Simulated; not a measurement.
**YRh: properties at the relaxed cell**

An exercise on one series of results from a longer session: the logs are not shown, and one member is left open.

Program: an electronic-structure code. Level of theory: DFT PBE, scalar-relativistic, plane waves, PAW. These are calculated values, not measurements.

1 further run of the same task is left out (set aside as unsound or not needed).

### The system as given

It takes space group Pm-3m (No. 221, cubic). The conventional cell has a = 3.434 Å, b = 3.434 Å, c = 3.434 Å, α = 90.00°, β = 90.00°, γ = 90.00°. Y (site symmetry m-3m) has 8 Rh at 2.97 Å as nearest neighbours. Rh (site symmetry m-3m) is surrounded by 8 Y at 2.97 Å.

Structure file:

```xyz
2
Lattice="3.4339 0.0000 0.0000 0.0000 3.4339 0.0000 0.0000 0.0000 3.4339" Properties=species:S:1:pos:R:3 pbc="T T T"
Y     1.7170    1.7170    1.7170
Rh    0.0000    0.0000    0.0000
```

It is the result of an earlier relaxation at this level (volume 20.25 Å³/atom; gap on the mesh: none (metal)).

The first run:

Contents of input.yaml:

```yaml
crystal:
  lattice:
    - [3.4339369848, 0.0, 0.0]
    - [0.0, 3.4339369848, 0.0]
    - [0.0, 0.0, 3.4339369848]
  atoms:
    - { symbol: "Y", position: [0.5, 0.5, 0.5] }
    - { symbol: Rh, position: [0.0, 0.0, 0.0] }
basis:
  ecutwfc: 420
kpoints:
  mp_grid: { grid: [12, 12, 12] }
  band_path:
    path:
      - [[0.0, 0.0, 0.0], [0.0, 0.5, 0.0], [0.5, 0.5, 0.0], [0.0, 0.0, 0.0], [0.5, 0.5, 0.5], [0.0, 0.5, 0.0]]
      - [[0.5, 0.5, 0.5], [0.5, 0.5, 0.0]]
    npoints: 14
hamiltonian:
  xc: pbe
scf:
  occupations: { method: gaussian, width: 0.1 }
  n_extra_bands: 6
output:
  forces: true
  stress: true
  eigenvalues: true
  populations: true
  dos: { projected: true, de: 0.02, nscf_kmesh: { grid: [18, 18, 18] } }
  bader: true
  write_density: true
  write_potential: true
  elf: true
  volumetric_format: npy
```

On the command line:

```console
$ dft run input.yaml --threads 1 --pin off --max-ram 2560MiB --backend cpu --events-out ev --progress --plain --runs-dir out
```

Among the steps run: Static run: bands, density of states and charges; The cell as listed, for comparison; Point at V/V0 = 0.97; Point at V/V0 = 1.03; Volume × 0.94; Volume × 1.06; Point at V/V0 = 0.91; Volume × 1.10; Volume × 0.88.

One table of the session follows, with a row left open; its other results are not shown here.

It belongs to the step «Fit of the equation of state». 

```
volume (Å³/atom)  energy above the lowest point (meV/atom)  pressure (GPa)
          17.817                                     124.0           18.36
          18.424                                         ?               ?
          19.032                                      27.5            7.70
          19.639                                       6.5            3.54
          20.246                                       0.0            0.00
          20.854                                       5.9           -3.03
          21.461                                      22.5           -5.60
          22.271                                      58.3           -8.45
```

Q: Estimate the row for volume (Å³/atom) = 18.424 from the others.

Worked estimate for «energy above the lowest point (meV/atom)». A straight line through the neighbours (17.817, 124.0) and (19.032, 27.5) gives 124.0 + (27.5 − 124.0) × (18.424 − 17.817) / (19.032 − 17.817) = 75.8; a parabola fitted to 3 rows on both sides gives 66.7.

The run gave: energy above the lowest point (meV/atom): 65.7; pressure (GPa): 12.60. In «energy above the lowest point (meV/atom)» the line misses by +10.1 and the parabola by +1.0.

Wall time of the runs with 2 atoms in the input, where recorded: PBE single point (9 runs), 1.9 to 14 s each; PBE cell relaxation, 14 s. They ran on one thread of Intel Xeon Platinum 8375C (Ice Lake). Each time covers all that its run computed. The hosts were shared, so the times are rough. The program was a development build.
